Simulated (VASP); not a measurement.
LaZn:

```
La Zn
1.0
     3.75000    0.00000    0.00000
     0.00000    3.75000    0.00000
     0.00000    0.00000    3.75000
La Zn
1 1
Direct
  0.50000 0.50000 0.50000
  0.00000 0.00000 0.00000
```

| Property | Result |
| --- | --- |
| Program | VASP 6.6.1 |
| Task | single point |
| Functional | PBE |
| Potentials or basis | VASP PAW PBE potentials, release 64 (La, Zn) |
| Cutoff | 900 eV |
| k mesh | 12 × 12 × 12 |
| Occupations | gaussian, width 0.05 eV |
| Spin | no spin polarisation |

On this cell: pressure 0.4 GPa; largest force zero by symmetry; band gap on the k mesh none (metal or under the smearing width).

The same run follows on a disturbed copy (grid = ENCUT=900 k=12x12x12 ISMEAR=0 SIGMA=0.05 PREC=Accurate EDIFF=1e-08 LREAL=False ADDGRID=False LASPH=True; atoms moved at random, drawn with an rms of 0.1 Å):

```xyz
2
Lattice="3.7500 0.0000 0.0000 0.0000 3.7500 0.0000 0.0000 0.0000 3.7500" Properties=species:S:1:pos:R:3 pbc="T T T"
La    1.8488    1.9524    1.8508
Zn   -0.0573   -0.0441   -0.1064
```

Q: What changes?

A: The energy (extrapolated to zero smearing) moves by +12.5 meV/atom; pressure 0.7 GPa; largest force 0.338 eV/Å; band gap on the k mesh none (metal or under the smearing width).

Forces on the atoms (eV/Å):
```
La  -0.071 -0.273 -0.186
Zn   0.071  0.273  0.186
```

Stress tensor (GPa, compression positive):
```
0.71 0.11 0.07
0.11 0.68 0.28
0.07 0.28 0.70
```

Cost: of two timed runs behind this (PBE single point; inputs of 2 atoms), the shorter needed 87 s of wall time and the longer 13 min, on one MPI rank of Intel Xeon 6975P-C (Granite Rapids). Launch command: `mpirun -np 1 vasp_std > vasp.out`. The hosts were shared with other jobs.
